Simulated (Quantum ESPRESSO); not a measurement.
# SrFeO3 (Pm-3m) in Quantum ESPRESSO: settings compared

The runs below take SrFeO3 through band structure, single point, equation of state, with PBEsol, LDA.

Everything below comes from runs of Quantum ESPRESSO 7.5. Logs are shortened: lines on timing, memory, paths and dates and some standing lists are left out, and cuts for length are marked.

## Step 1: The crystal as given

Symmetry: Pm-3m, No. 221, cubic system. Conventional cell: a = 3.829 Å, b = 3.829 Å, c = 3.829 Å, α = 90.00°, β = 90.00°, γ = 90.00°. Around Sr (site symmetry m-3m) lie 12 O at 2.71 Å. Fe (site symmetry m-3m) is surrounded by 6 O at 1.91 Å. O (site symmetry 4/mmm) has 2 Fe at 1.91 Å as nearest neighbours.

The cell is a database's computed one.

## Step 2: Band structure, PBEsol, collinear spin, ferromagnetic start

The input, pw.in:

```
&CONTROL
  calculation = 'scf'
  prefix = 'pwscf'
  outdir = './tmp'
  pseudo_dir = './pseudo'
  tprnfor = .true.
  tstress = .true.
  disk_io = 'low'
/
&SYSTEM
  ibrav = 0
  nat = 5
  ntyp = 3
  ecutwfc = 56
  ecutrho = 448
  nbnd = 34
  occupations = 'smearing'
  smearing = 'fd'
  degauss = 0.00367493
  nspin = 2
  starting_magnetization(1) = 0
  starting_magnetization(2) = 0.1875
  starting_magnetization(3) = 0
/
&ELECTRONS
  conv_thr = 1d-09
  electron_maxstep = 120
  mixing_beta = 0.3
/
ATOMIC_SPECIES
Sr    87.6200 sr_pbesol_v1.uspp.F.UPF
Fe    55.8450 fe_pbesol_v1.5.uspp.F.UPF
O     15.9990 o_pbesol_v1.2.uspp.F.UPF
CELL_PARAMETERS angstrom
   3.8288137933    0.0000000000    0.0000000000
   0.0000000000    3.8288137933    0.0000000000
   0.0000000000    0.0000000000    3.8288137933
ATOMIC_POSITIONS crystal
Sr     0.0000000000    0.0000000000    0.0000000000
Fe     0.5000000000    0.5000000000    0.5000000000
O      0.5000000000    0.5000000000    0.0000000000
O      0.5000000000    0.0000000000    0.5000000000
O      0.0000000000    0.5000000000    0.5000000000
K_POINTS automatic
7 7 7 0 0 0
```

The input, bands.in:

```
&CONTROL
  calculation = 'bands'
  prefix = 'pwscf'
  outdir = './tmp'
  pseudo_dir = './pseudo'
  disk_io = 'low'
  verbosity = 'high'
/
&SYSTEM
  ibrav = 0
  nat = 5
  ntyp = 3
  ecutwfc = 56
  ecutrho = 448
  nbnd = 34
  occupations = 'smearing'
  smearing = 'fd'
  degauss = 0.00367493
  nspin = 2
  starting_magnetization(1) = 0
  starting_magnetization(2) = 0.1875
  starting_magnetization(3) = 0
/
&ELECTRONS
  conv_thr = 1d-08
  electron_maxstep = 120
  mixing_beta = 0.3
  diago_full_acc = .true.
  startingwfc = 'random'
/
ATOMIC_SPECIES
Sr    87.6200 sr_pbesol_v1.uspp.F.UPF
Fe    55.8450 fe_pbesol_v1.5.uspp.F.UPF
O     15.9990 o_pbesol_v1.2.uspp.F.UPF
CELL_PARAMETERS angstrom
   3.8288137933    0.0000000000    0.0000000000
   0.0000000000    3.8288137933    0.0000000000
   0.0000000000    0.0000000000    3.8288137933
ATOMIC_POSITIONS crystal
Sr     0.0000000000    0.0000000000    0.0000000000
Fe     0.5000000000    0.5000000000    0.5000000000
O      0.5000000000    0.5000000000    0.0000000000
O      0.5000000000    0.0000000000    0.5000000000
O      0.0000000000    0.5000000000    0.5000000000
K_POINTS crystal
60
 0.0000000000  0.0000000000  0.0000000000 1
 0.0000000000  0.0714285714  0.0000000000 1
 0.0000000000  0.1428571429  0.0000000000 1
 0.0000000000  0.2142857143  0.0000000000 1
 0.0000000000  0.2857142857  0.0000000000 1
 0.0000000000  0.3571428571  0.0000000000 1
 0.0000000000  0.4285714286  0.0000000000 1
 0.0000000000  0.5000000000  0.0000000000 1
 0.0714285714  0.5000000000  0.0000000000 1
 0.1428571429  0.5000000000  0.0000000000 1
 0.2142857143  0.5000000000  0.0000000000 1
 0.2857142857  0.5000000000  0.0000000000 1
 0.3571428571  0.5000000000  0.0000000000 1
 0.4285714286  0.5000000000  0.0000000000 1
 0.5000000000  0.5000000000  0.0000000000 1
 0.4545454545  0.4545454545  0.0000000000 1
 0.4090909091  0.4090909091  0.0000000000 1
 0.3636363636  0.3636363636  0.0000000000 1
 0.3181818182  0.3181818182  0.0000000000 1
 0.2727272727  0.2727272727  0.0000000000 1
 0.2272727273  0.2272727273  0.0000000000 1
 0.1818181818  0.1818181818  0.0000000000 1
 0.1363636364  0.1363636364  0.0000000000 1
 0.0909090909  0.0909090909  0.0000000000 1
 0.0454545455  0.0454545455  0.0000000000 1
 0.0000000000  0.0000000000  0.0000000000 1
 0.0357142857  0.0357142857  0.0357142857 1
 0.0714285714  0.0714285714  0.0714285714 1
 0.1071428571  0.1071428571  0.1071428571 1
 0.1428571429  0.1428571429  0.1428571429 1
 0.1785714286  0.1785714286  0.1785714286 1
 0.2142857143  0.2142857143  0.2142857143 1
 0.2500000000  0.2500000000  0.2500000000 1
 0.2857142857  0.2857142857  0.2857142857 1
 0.3214285714  0.3214285714  0.3214285714 1
 0.3571428571  0.3571428571  0.3571428571 1
 0.3928571429  0.3928571429  0.3928571429 1
 0.4285714286  0.4285714286  0.4285714286 1
 0.4642857143  0.4642857143  0.4642857143 1
 0.5000000000  0.5000000000  0.5000000000 1
 0.4545454545  0.5000000000  0.4545454545 1
 0.4090909091  0.5000000000  0.4090909091 1
 0.3636363636  0.5000000000  0.3636363636 1
 0.3181818182  0.5000000000  0.3181818182 1
 0.2727272727  0.5000000000  0.2727272727 1
 0.2272727273  0.5000000000  0.2272727273 1
 0.1818181818  0.5000000000  0.1818181818 1
 0.1363636364  0.5000000000  0.1363636364 1
 0.0909090909  0.5000000000  0.0909090909 1
 0.0454545455  0.5000000000  0.0454545455 1
 0.0000000000  0.5000000000  0.0000000000 1
 0.5000000000  0.5000000000  0.0000000000 1
 0.5000000000  0.5000000000  0.0625000000 1
 0.5000000000  0.5000000000  0.1250000000 1
 0.5000000000  0.5000000000  0.1875000000 1
 0.5000000000  0.5000000000  0.2500000000 1
 0.5000000000  0.5000000000  0.3125000000 1
 0.5000000000  0.5000000000  0.3750000000 1
 0.5000000000  0.5000000000  0.4375000000 1
 0.5000000000  0.5000000000  0.5000000000 1
```

Potentials or basis: GBRV 1.5 PBEsol.

Launch:

```sh
$ OMP_NUM_THREADS=1 mpirun -n 2 pw.x -nk 2 -in pw.in > pw.out
$ OMP_NUM_THREADS=1 mpirun -n 2 pw.x -nk 2 -in bands.in > bands.out
```

pw.out:

```text
This program is part of the open-source Quantum ESPRESSO suite
     for quantum simulation of materials; please cite
[... 6 lines left out ...]
     using ibrav=0 with symmetry is DISCOURAGED, use correct ibrav instead

     K-points division:     npool     =       2
     Subspace diagonalization in iterative solution of the eigenvalue problem:
     a serial algorithm will be used

     G-vector sticks info
     --------------------
     sticks:   dense  smooth     PW     G-vecs:    dense   smooth      PW
     Sum        1877     941    277                60941    21559    3407

     Using Slab Decomposition

     bravais-lattice index     =            0
     lattice parameter (alat)  =       7.2354  a.u.
     unit-cell volume          =     378.7820 (a.u.)^3
     number of atoms/cell      =            5
     number of atomic types    =            3
     number of electrons       =        44.00
     number of Kohn-Sham states=           34
     kinetic-energy cutoff     =      56.0000  Ry
     charge density cutoff     =     448.0000  Ry
     scf convergence threshold =      1.0E-09
     mixing beta               =       0.3000
     number of iterations used =            8  plain     mixing
     Exchange-correlation= SLA  PW   PSX  PSC
                           (   1   4  10   8   0   0   0)

     celldm(1)=   7.235409  celldm(2)=   0.000000  celldm(3)=   0.000000
     celldm(4)=   0.000000  celldm(5)=   0.000000  celldm(6)=   0.000000

     crystal axes: (cart. coord. in units of alat)
               a(1) = (   1.000000   0.000000   0.000000 )
               a(2) = (   0.000000   1.000000   0.000000 )
               a(3) = (   0.000000   0.000000   1.000000 )

     reciprocal axes: (cart. coord. in units 2 pi/alat)
               b(1) = (  1.000000  0.000000  0.000000 )
               b(2) = (  0.000000  1.000000  0.000000 )
               b(3) = (  0.000000  0.000000  1.000000 )

     PseudoPot. # 1 for Sr read from file:
     sr_pbesol_v1.uspp.F.UPF
     Pseudo is Ultrasoft + core correction, Zval = 10.0
     Generated by new atomic code, or converted to UPF format
     Using radial grid of  883 points,  6 beta functions with:
                l(1) =   0
                l(2) =   0
                l(3) =   1
                l(4) =   1
                l(5) =   2
                l(6) =   2
     Q(r) pseudized with  6 coefficients,  rinner =    1.400   1.400   1.400
                                                       1.400   1.400

     PseudoPot. # 2 for Fe read from file:
     fe_pbesol_v1.5.uspp.F.UPF
     Pseudo is Ultrasoft + core correction, Zval = 16.0
     Generated by new atomic code, or converted to UPF format
     Using radial grid of  861 points,  6 beta functions with:
                l(1) =   0
                l(2) =   0
                l(3) =   1
                l(4) =   1
                l(5) =   2
                l(6) =   2
     Q(r) pseudized with  8 coefficients,  rinner =    1.000   1.000   1.000
                                                       1.000   1.000

     PseudoPot. # 3 for O  read from file:
     o_pbesol_v1.2.uspp.F.UPF
     Pseudo is Ultrasoft + core correction, Zval =  6.0
     Generated by new atomic code, or converted to UPF format
     Using radial grid of  737 points,  5 beta functions with:
                l(1) =   0
                l(2) =   0
                l(3) =   1
                l(4) =   1
                l(5) =   2
     Q(r) pseudized with  8 coefficients,  rinner =    0.900   0.900   0.900
                                                       0.900   0.900

     atomic species   valence    mass     pseudopotential
     Sr               10.00    87.62000     Sr( 1.00)
     Fe               16.00    55.84500     Fe( 1.00)
     O                 6.00    15.99900     O ( 1.00)

     Starting magnetic structure
     atomic species   magnetization
     Sr              0.000
     Fe              0.188
     O               0.000

     48 Sym. Ops., with inversion, found

   Cartesian axes

     site n.     atom                  positions (alat units)
         1        Sr     tau(   1) = (   0.0000000   0.0000000   0.0000000  )
         2        Fe     tau(   2) = (   0.5000000   0.5000000   0.5000000  )
         3        O      tau(   3) = (   0.5000000   0.5000000   0.0000000  )
         4        O      tau(   4) = (   0.5000000   0.0000000   0.5000000  )
         5        O      tau(   5) = (   0.0000000   0.5000000   0.5000000  )

     number of k points=    20  Fermi-Dirac smearing, width (Ry)=  0.0037
                       cart. coord. in units 2pi/alat
        k(    1) = (   0.0000000   0.0000000   0.0000000), wk =   0.0029155
        k(    2) = (   0.0000000   0.0000000   0.1428571), wk =   0.0174927
        k(    3) = (   0.0000000   0.0000000   0.2857143), wk =   0.0174927
        k(    4) = (   0.0000000   0.0000000   0.4285714), wk =   0.0174927
        k(    5) = (   0.0000000   0.1428571   0.1428571), wk =   0.0349854
        k(    6) = (   0.0000000   0.1428571   0.2857143), wk =   0.0699708
[... 12 lines left out ...]
        k(   19) = (   0.2857143   0.4285714   0.4285714), wk =   0.0699708
        k(   20) = (   0.4285714   0.4285714   0.4285714), wk =   0.0233236

     Dense  grid:    60941 G-vectors     FFT dimensions: (  50,  50,  50)

     Smooth grid:    21559 G-vectors     FFT dimensions: (  36,  36,  36)

     Check: negative core charge=   -0.000014
     Generating pointlists ...
     new r_m :   0.2917 (alat units)  2.1104 (a.u.) for type    1
     new r_m :   0.2063 (alat units)  1.4923 (a.u.) for type    2
     new r_m :   0.2063 (alat units)  1.4923 (a.u.) for type    3

     Initial potential from superposition of free atoms

     starting charge      42.9692, renormalised to      44.0000

     negative rho (up, down):  3.227E-02 3.228E-02
     Starting wfcs are   38 randomized atomic wfcs

     Self-consistent Calculation

     iteration #  1     ecut=    56.00 Ry     beta= 0.30
     Davidson diagonalization with overlap
     ethr =  1.00E-02,  avg # of iterations =  3.8

     negative rho (up, down):  3.200E-02 3.199E-02

     total energy              =    -416.98961691 Ry
     estimated scf accuracy    <       1.11187791 Ry

     total magnetization       =     3.54 Bohr mag/cell
     absolute magnetization    =     3.59 Bohr mag/cell
[... 169 lines left out ...]
     iteration # 16     ecut=    56.00 Ry     beta= 0.30
     Davidson diagonalization with overlap
     ethr =  7.82E-12,  avg # of iterations =  1.8

     negative rho (up, down):  3.279E-02 3.273E-02

     Magnetic moment per site  (integrated on atomic sphere of radius R)
     atom   1 (R=0.292)  charge=  7.5300  magn=  0.0096
     atom   2 (R=0.206)  charge= 12.8486  magn=  2.7684
     atom   3 (R=0.206)  charge=  5.2424  magn=  0.1646
     atom   4 (R=0.206)  charge=  5.2424  magn=  0.1646
     atom   5 (R=0.206)  charge=  5.2424  magn=  0.1646

     End of self-consistent calculation

 ------ SPIN UP ------------

          k = 0.0000 0.0000 0.0000 (  2721 PWs)   bands (ev):

   -79.1834 -45.2943 -45.2943 -45.2943 -21.9313  -7.8590  -6.3255  -6.3255
    -3.9804  -3.9804  -3.9804   6.2068   6.2068   6.2068   7.1465   7.1465
     7.1465   8.5756   8.5756   8.8616   8.8616   8.8616   9.6282   9.6282
     9.6282  15.8613  15.8613  16.8728  18.6161  18.6161  18.6161  21.5149
    27.3264  27.3264

          k = 0.0000 0.0000 0.1429 (  2669 PWs)   bands (ev):
[... 145 lines left out ...]
   -79.1836 -45.2954 -45.2954 -45.2954 -21.8481  -6.6424  -6.4847  -6.4847
    -4.2603  -4.2603  -4.1545   3.8316   4.3789   4.3789   5.3091   5.3963
     5.3963   9.6695   9.7170   9.7170   9.9104   9.9104  10.0053  13.3495
    13.3495  17.7280  17.7895  17.7895  20.3947  20.3947  21.3897  24.7558
    25.1216  25.1216

 ------ SPIN DOWN ----------

          k = 0.0000 0.0000 0.0000 (  2721 PWs)   bands (ev):

   -75.4301 -41.6576 -41.6576 -41.6576 -21.9209  -7.5541  -5.9680  -5.9680
    -3.9650  -3.9650  -3.9650   6.4586   6.4586   6.4586   9.2592   9.2592
     9.2592   9.9296   9.9296   9.9296  10.2831  10.2831  10.2831  11.5659
    11.5659  15.9514  15.9514  17.0644  18.7831  18.7831  18.7831  22.4746
    27.6372  27.6372

          k = 0.0000 0.0000 0.1429 (  2669 PWs)   bands (ev):
[... 145 lines left out ...]
   -75.4303 -41.6595 -41.6595 -41.6595 -21.8389  -6.3402  -6.1707  -6.1707
    -4.2321  -4.2321  -4.1181   4.1221   5.6835   5.6835   6.4511   6.5726
     6.5726  10.3373  10.3373  10.4386  12.2579  12.2755  12.2755  15.2867
    15.2867  17.8221  17.8868  17.8868  20.4422  20.4422  21.4648  25.0255
    25.3616  25.3616

     the Fermi energy is    10.8636 ev

!    total energy              =    -417.27208530 Ry
     estimated scf accuracy    <          7.9E-11 Ry
     smearing contrib. (-TS)   =      -0.00144647 Ry
     internal energy E=F+TS    =    -417.27063883 Ry

     The total energy is F=E-TS. E is the sum of the following terms:
     one-electron contribution =    -202.67129695 Ry
     hartree contribution      =     125.54219711 Ry
     xc contribution           =     -68.71046603 Ry
     ewald contribution        =    -271.43107296 Ry

     total magnetization       =     3.60 Bohr mag/cell
     absolute magnetization    =     3.66 Bohr mag/cell

     convergence has been achieved in  16 iterations

     negative rho (up, down):  3.279E-02 3.273E-02

     Forces acting on atoms (cartesian axes, Ry/au):

     atom    1 type  1   force =     0.00000000    0.00000000    0.00000000
     atom    2 type  2   force =     0.00000000    0.00000000    0.00000000
     atom    3 type  3   force =     0.00000000    0.00000000    0.00000000
     atom    4 type  3   force =     0.00000000    0.00000000    0.00000000
     atom    5 type  3   force =     0.00000000    0.00000000    0.00000000

     Total force =     0.000000     Total SCF correction =     0.000000

     Computing stress (Cartesian axis) and pressure

     negative rho (up, down):  3.279E-02 3.273E-02
          total   stress  (Ry/bohr**3)                   (kbar)     P=      -44.65
  -0.00030355   0.00000000   0.00000000          -44.65        0.00        0.00
   0.00000000  -0.00030355   0.00000000            0.00      -44.65        0.00
   0.00000000   0.00000000  -0.00030355            0.00        0.00      -44.65

=------------------------------------------------------------------------------=
   JOB DONE.
=------------------------------------------------------------------------------=
```

Wall time 2.4 min (2 MPI ranks of Arm Neoverse V2, shared host); peak memory 0.42 GiB.

What came out:

```yaml
Free_energy: -5677.2759 eV
Pressure: -4.5 GPa
Band_gap_on_the_k_mesh: none (metal or under the smearing width)
Net_moment: 3.60 μB per cell
Absolute_moment: 3.66 μB per cell
Site_moments: Sr +0.01; Fe +2.77; O +0.16 μB
Valence_electrons_inside_the_program's_atomic_spheres: Sr 7.53; Fe 12.85; O 5.24
```

Levels at the corners of the path, in eV from the Fermi level:
Spin up:
```tsv
point	band 22	band 23	band 24	band 25	band 26	band 27
Γ	-2.00	-1.24	-1.24	-1.24	5.00	5.00
X	-1.76	-0.92	-0.92	0.46	6.98	7.23
M	-1.22	-1.06	-0.88	2.69	7.78	7.98
Γ	-2.00	-1.24	-1.24	-1.24	5.00	5.00
R	-0.79	-0.79	2.70	2.70	6.66	6.66
X	-1.76	-0.92	-0.92	0.46	6.98	7.23
M	-1.22	-1.06	-0.88	2.69	7.78	7.98
R	-0.79	-0.79	2.70	2.70	6.66	6.66
```
Spin down:
```tsv
point	band 18	band 19	band 20	band 21	band 22	band 23
Γ	-0.93	-0.93	-0.93	-0.58	-0.58	-0.58
X	-2.50	-1.46	-1.46	-0.52	0.71	1.18
M	-2.01	-2.01	-0.45	1.10	1.10	1.23
Γ	-0.93	-0.93	-0.93	-0.58	-0.58	-0.58
R	-0.36	-0.36	-0.36	1.48	1.48	1.48
X	-2.50	-1.46	-1.46	-0.52	0.71	1.18
M	-2.01	-2.01	-0.45	1.10	1.10	1.23
R	-0.36	-0.36	-0.36	1.48	1.48	1.48
```

Caveat: some levels on the path didn't converge; a cell with one magnetic atom can't hold antiferromagnetic order, which such compounds often take; semilocal functionals often make such compounds metallic where correlation or magnetic order opens a gap, which also shifts bond lengths.

## Step 3: Single point, LDA, collinear spin, ferromagnetic start, 10.55 Å³/atom

Edit pw.in of step 2 so:

```diff
@@ -7,3 +7,3 @@
   tstress = .true.
-  disk_io = 'low'
+  disk_io = 'nowf'
 /
@@ -30,9 +30,9 @@
 ATOMIC_SPECIES
-Sr    87.6200 sr_pbesol_v1.uspp.F.UPF
-Fe    55.8450 fe_pbesol_v1.5.uspp.F.UPF
-O     15.9990 o_pbesol_v1.2.uspp.F.UPF
+Sr    87.6200 sr_lda_v1.uspp.F.UPF
+Fe    55.8450 fe_lda_v1.5.uspp.F.UPF
+O     15.9990 o_lda_v1.2.uspp.F.UPF
 CELL_PARAMETERS angstrom
-   3.8288137933    0.0000000000    0.0000000000
-   0.0000000000    3.8288137933    0.0000000000
-   0.0000000000    0.0000000000    3.8288137933
+   3.7506528048    0.0000000000    0.0000000000
+   0.0000000000    3.7506528048    0.0000000000
+   0.0000000000    0.0000000000    3.7506528048
 ATOMIC_POSITIONS crystal
```

Potentials or basis: GBRV 1.5 LDA.

Launch:

```sh
$ OMP_NUM_THREADS=1 mpirun -n 2 pw.x -nk 2 -in pw.in > pw.out
```

It took 45 s on 2 MPI ranks of Arm Neoverse V2, shared host; peak memory 0.38 GiB.

The run converged. Its results:

```
Free energy                                           : -5683.5460 eV
Pressure                                              : -2.3 GPa
Band gap on the k mesh                                : none (metal or under the smearing width)
Net moment                                            : 3.13 μB per cell
Absolute moment                                       : 3.20 μB per cell
Site moments                                          : Sr +0.01; Fe +2.37; O +0.15 μB
Valence electrons inside the program's atomic spheres : Sr 7.46; Fe 12.78; O 5.17
```

Caveat: a cell with one magnetic atom can't hold antiferromagnetic order, which such compounds often take; semilocal functionals often make such compounds metallic where correlation or magnetic order opens a gap, which also shifts bond lengths.

## Step 4: Single point, LDA, collinear spin, ferromagnetic start, 10.78 Å³/atom

Edit pw.in of step 3 so:

```diff
@@ -34,5 +34,5 @@
 CELL_PARAMETERS angstrom
-   3.7506528048    0.0000000000    0.0000000000
-   0.0000000000    3.7506528048    0.0000000000
-   0.0000000000    0.0000000000    3.7506528048
+   3.7770667230    0.0000000000    0.0000000000
+   0.0000000000    3.7770667230    0.0000000000
+   0.0000000000    0.0000000000    3.7770667230
 ATOMIC_POSITIONS crystal
```

Launch:

```sh
$ OMP_NUM_THREADS=1 mpirun -n 2 pw.x -nk 2 -in pw.in > pw.out
```

Wall time 45 s (2 MPI ranks of Arm Neoverse V2, shared host); peak memory 0.4 GiB.

The run converged. Its results:

```yaml
Free_energy: -5683.5180 eV
Pressure: -6.0 GPa
Band_gap_on_the_k_mesh: none (metal or under the smearing width)
Net_moment: 3.19 μB per cell
Absolute_moment: 3.26 μB per cell
Site_moments: Sr +0.01; Fe +2.42; O +0.15 μB
Valence_electrons_inside_the_program's_atomic_spheres: Sr 7.48; Fe 12.81; O 5.19
```

Caveat: a cell with one magnetic atom can't hold antiferromagnetic order, which such compounds often take; semilocal functionals often make such compounds metallic where correlation or magnetic order opens a gap, which also shifts bond lengths.

(Continued in part 2 of 3.)
